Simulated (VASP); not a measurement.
## ZrPbO3: electrostatic potential with TPSS+TS

Crystal: ZrPbO3.

```
CELL_PARAMETERS angstrom
4.20893 0.00000 0.00000
0.00000 4.20893 0.00000
0.00000 0.00000 4.20893
ATOMIC_POSITIONS crystal
Pb 0.50000 0.50000 0.50000
Zr 0.00000 0.00000 0.00000
O 0.00000 0.50000 0.00000
O 0.00000 0.00000 0.50000
O 0.50000 0.00000 0.00000
```

The cell is a database's computed one.

- Program: VASP 6.6.1
- Task: electrostatic potential
- Functional: TPSS
- Dispersion: TS
- Potentials or basis: VASP PAW PBE potentials, release 64 (Pb_d, Zr_sv, O)
- Cutoff: 520 eV
- k mesh: 6 × 6 × 6
- Occupations: fermi-dirac, width 0.05 eV
- Spin: no spin polarisation
- Further INCAR settings: ALGO = Normal; EDIFF = 1e-06

* Pressure: -5.0 GPa
* Band gap on the k mesh: 2.32 eV, indirect (least direct gap 2.43 eV)
* Hirshfeld charges: Pb +0.63; Zr +0.64; O -0.43 e
* Dispersion energy per atom: -0.366 eV

Levels at points of the mesh, in eV from the valence-band top:
```
           k point  band 20  band 21  band 22  band 23  band 24  band 25
(0.00, 0.00, 0.00)    -0.52    -0.52    -0.52     3.71     3.71     3.71
(0.50, 0.00, 0.00)    -0.54    -0.54    -0.11     2.32     3.76     5.03
(0.50, 0.50, 0.00)    -1.63    -0.96     0.00     4.35     4.36     4.36
(0.50, 0.50, 0.50)    -0.02    -0.02    -0.02     5.58     5.58     5.58
```

Run time: 2.7 min on 1 thread of Intel(R) Xeon(R) Platinum 8488C (Sapphire Rapids), with other jobs on the host, peak memory 0.2 GiB.

Caveat: the PAW data sets were made with another functional, which shifts forces and pressure a little; spin-orbit coupling is left out, which as a rule narrows the gap of such compounds by several tenths of an eV. A k mesh can miss the band edges.
